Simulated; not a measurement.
**CdNi3C (Pm-3m): electronic heat capacity and spin susceptibility from the density of states**

Method: DFT PBE, scalar-relativistic, plane waves, PAW.

Cutoff 420 eV; k points 10×10×10 on the computed 5-atom cell (Γ-centred); Gaussian smearing, width 0.10 eV; no spin polarisation.

Relaxed cell: Pm-3m, a = 3.862 Å, b = 3.862 Å, c = 3.862 Å, α = 90.00°, β = 90.00°, γ = 90.00°, 5 atoms in the primitive cell. Whether it is the stable form of this composition wasn't checked.

The density of states at the Fermi level is 3.545 states/eV in the cell of 5 atoms (1 formula unit; both spins, tetrahedra on a 15×15×15 mesh).

What Sommerfeld coefficient and Pauli susceptibility does this give?

Per formula unit N(E_F) = 3.545 states/eV. γ = (π²/3) k_B² N(E_F) N_A = 2.357 mJ/(mol K²) per state/eV, so γ = 8.4 mJ/(mol K²), a mole of formula units. χ_P = μ_B² N(E_F) N_A = 3.23×10⁻⁵ emu/mol per state/eV gives 11.5×10⁻⁵ emu/mol. This is the bare band result: a measured γ of the same phase is as a rule larger by a factor 1 + λ from phonons and spin fluctuations, the spin part of χ is larger by the Stoner factor, and a measured χ also holds orbital and core terms. N(E_F) at one energy is sensitive to the mesh where the density of states has sharp peaks.

A ferromagnetic start lost its moments in a first run, so spin was left out; other magnetic orders weren't tried.

Time and hardware: the PBE single point behind this (5 atoms in its input) took 58 s of wall time on one thread (processor not recorded). The program was a development build.
